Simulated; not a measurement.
Method: DFT PBE, scalar-relativistic, plane waves, PAW. All cells share a 420 eV cutoff and Γ-centred k meshes spaced about 0.3 Å⁻¹ or finer (0.25 for metals, 2π included). No spin polarisation.

Relaxed structures of NaAg2, with energies over the first row. Coordination counts all near atoms (those within 1.25 times the shortest distance at each site; a plus sign parts nearer from farther groups).

```json
{"#": "1", "form": "cubic Laves (C15) type, Fd-3m", "sites": "Na 8a; Ag 16d", "V (Å³/atom)": "21.5", "coordination": "Na 16, Ag 6+6", "ΔE (meV/atom)": "0"}
{"#": "2", "form": "P4/mmm", "sites": "Na 2h; Ag 2g, 1b, 1c", "V (Å³/atom)": "20.5", "coordination": "Na 12, Ag 12", "ΔE (meV/atom)": "121"}
{"#": "3", "form": "MoSi2 (C11b) type, I4/mmm", "sites": "Na 2a; Ag 4e", "V (Å³/atom)": "21.3", "coordination": "Na 10+4, Ag 4+5", "ΔE (meV/atom)": "132"}
{"#": "4", "form": "P-3m1", "sites": "Na 1a; Ag 2d", "V (Å³/atom)": "19.9", "coordination": "Na 12, Ag 12", "ΔE (meV/atom)": "148"}
```

A further structure, relaxed alike:

```cif
data_structure
_symmetry_space_group_name_H-M 'P 1'
_symmetry_Int_Tables_number 1
_cell_length_a 4.9051
_cell_length_b 4.9051
_cell_length_c 2.8829
_cell_angle_alpha 90.000
_cell_angle_beta 90.000
_cell_angle_gamma 120.000
_cell_volume 60.07
loop_
_atom_site_label
_atom_site_type_symbol
_atom_site_fract_x
_atom_site_fract_y
_atom_site_fract_z
_atom_site_occupancy
Na1 Na 0.00000 0.00000 0.50000 1
Ag1 Ag 0.66667 0.33333 0.86724 1
Ag2 Ag 0.33333 0.66667 0.13276 1
```

Q: Place it among the others.

A: It falls between rows 1 and 2, 99 meV/atom above row 1, with space group P-3m1 (No. 164) and 20.0 Å³/atom. Counting all near atoms, this cell has Na 8+6, Ag 8+6 and row 1 has Na 16, Ag 6+6. Na is surrounded by 2 Na at 2.88 Å, 6 Ag at 3.02 Å and 6 Ag at 3.37 Å; Ag has 5 Ag at 2.88–2.93 Å, 3 Na at 3.02 Å, 3 Na at 3.37 Å and 3 Ag at 3.54 Å.

For metals, differences of a few meV/atom aren't resolved. Cells relaxed within their symmetry can be saddle points. Row 1 has the structure into which a cell as deposited in COD relaxes.

Wall-clock times, where recorded: PBE cell relaxation (7 runs, 3 to 6 atoms), 56 s to 3.4 min each on one thread; PBE phonon run, 16 min on 3 threads. They ran on Arm Neoverse N1. Launch command of the longest: `dft run input.yaml --threads 3 --pin off --max-ram 7680MiB --backend cpu --events-out ev --progress --plain --runs-dir out`. The times give a sense of scale, and aren't a controlled comparison. The hosts were shared with other jobs. The program was a development build.
